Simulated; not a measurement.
**CoSn2: equilibrium cell**

Method: plane-wave DFT with PAW (420 eV, 500 eV for r²SCAN). Each run relaxes cell and atoms to zero pressure from this start:

```xyz
6
Lattice="-3.1825 3.1825 2.7285 3.1825 -3.1825 2.7285 3.1825 3.1825 -2.7285" Properties=species:S:1:pos:R:3 pbc="T T T"
Co    0.0000    0.0000    1.3642
Co    0.0000    0.0000    4.0927
Sn    1.0057    4.1882    0.0000
Sn    2.1768    1.0057    0.0000
Sn    2.1768   -1.0057    2.7285
Sn    1.0057    2.1768    2.7285
```

The Γ-centred k-mesh is 8×8×8. The occupation rule is Gaussian smearing, 0.1 eV and the spin treatment is unpolarised.

Lengths are those of the conventional cell, space group I4/mcm.

```
functional a (Å) c (Å) volume (Å³/atom) gap on mesh (eV)
    PBEsol  6.280  5.398             17.74             metal
       PBE  6.381  5.482             18.60             metal
    r2SCAN  6.313  5.425             18.02             metal
```

Problem. What does LDA give?

Solution. It gives:

```csv
functional,a (Å),c (Å),volume (Å³/atom),gap on mesh (eV)
LDA,6.216,5.358,17.25,metal
```

Cost: 4 runs of about 14 core-minutes in all, on Arm Neoverse V1 (shared hosts).